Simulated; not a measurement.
**Sb, one cell by several methods**

```
Sb
1.0
    -1.87134    1.87134    1.87134
     1.87134   -1.87134    1.87134
     1.87134    1.87134   -1.87134
Sb
1
Direct
  0.00000 0.00000 0.00000
```

The cell is the one relaxed in the Materials Project (mp-7761), not relaxed further here; entries there can be hypothetical.

No spin–orbit coupling, which matters for the heavy atoms here.

All numbers are computed: DFT, r2SCAN, PAW with the program's default frozen-core files, scalar-relativistic; DFT, r2SCAN, all-electron LAPW, scalar-relativistic.

For PAW: a Γ-centred 12×12×12 k mesh, Fermi–Dirac smearing of 0.08 eV, cutoff 500 eV, no spin polarisation; the PAW files were made with PBE, and the program remakes their frozen cores for this functional. LAPW targets a basis error of 0.25 meV/atom. The runs share mesh, smearing and spin set-up. Plane-wave (PAW) pressures include the program's estimate of the Pulay term.

Stress and pressure are positive in compression.

Levels count from the Fermi level.

PAW results:

| quantity | PAW |
| --- | --- |
| pressure (GPa) | 1.91 |
| highest filled level at H (eV) | -2.285 |
| lowest empty level at H (eV) | 3.301 |
| highest filled level at N (eV) | -6.077 |
| lowest empty level at N (eV) | 1.738 |
| highest filled level at P (eV) | -3.010 |
| lowest empty level at P (eV) | 17.167 |

(1) What does full-potential LAPW give for the same quantities?

Results:

(1) 
```json
{"quantity": "pressure (GPa)", "LAPW": "1.93"}
{"quantity": "highest filled level at H (eV)", "LAPW": "-2.285"}
{"quantity": "lowest empty level at H (eV)", "LAPW": "3.307"}
{"quantity": "highest filled level at N (eV)", "LAPW": "-6.077"}
{"quantity": "lowest empty level at N (eV)", "LAPW": "1.736"}
{"quantity": "highest filled level at P (eV)", "LAPW": "-3.011"}
{"quantity": "lowest empty level at P (eV)", "LAPW": "17.195"}
```

Run times: of two timed runs behind this, the shorter took 11 s of wall time and the longer 24 s, on one thread of Arm Neoverse V1. Launch command: `dft run input.yaml --threads 1 --pin off --max-ram 2048MiB --backend cpu --events-out ev --progress --plain --runs-dir out`. The hosts were shared with other jobs. The program was a development build.
